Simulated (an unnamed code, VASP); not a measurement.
**PtS: VASP beside the unnamed code**

```
CELL_PARAMETERS angstrom
3.54045 0.00000 0.00000
0.00000 3.54045 0.00000
0.00000 0.00000 6.19678
ATOMIC_POSITIONS crystal
Pt 0.00000 0.50000 0.00000
Pt 0.50000 0.00000 0.50000
S 0.00000 0.00000 0.25000
S 0.00000 0.00000 0.75000
```

Change from the starting cell: volume scaled by 1.04.

Alike in both runs: task single point; functional PBE; k mesh 8 × 8 × 5; occupations fermi-dirac, width 0.05 eV; no spin polarisation.

```csv
,VASP,unnamed code
version,VASP 6.6.1,unnamed code
potentials or method,"VASP PAW PBE potentials, release 64 (Pt, S)",unnamed-code PAW
plane-wave cutoff (eV),520,420
valence electrons in the cell,32,48
```

|  | VASP | unnamed code | unnamed code less VASP |
| --- | --- | --- | --- |
| gap on the k mesh at the Fermi level (eV) | 0.23 | 0.29 | +0.066 |
| least direct gap on the mesh (eV) | 0.23 | 0.29 | +0.066 |
| pressure (GPa) | -3.1 | -2.9 | +0.27 |
| largest component of the traceless stress (GPa) | 1.57 | 1.53 | -0.039 |

The functional is the same, so the differences come from potentials, cutoffs and numerics. The two sets of potentials don't hold the same shells in valence.

Caveats: spin-orbit coupling is left out, which moves the levels of the heavy elements; an odd mesh through Γ misses points on the zone boundary, where band edges often lie (VASP); odd divisions of the mesh miss points on the zone boundary, where band edges often lie, so the gap on the mesh can be too wide (unnamed code).

Run times:

- unnamed code: 2.3 s of wall time on 2 threads of an Arm Neoverse V1, started by `dft run input.yaml --threads 2 --pin off --max-ram 5120MiB --backend cpu --events-out ev --progress --plain --runs-dir out`.

Each time is that of a single run on a shared host, so it is rough. A time includes anything else that the run computed. The unnamed code was a development build.
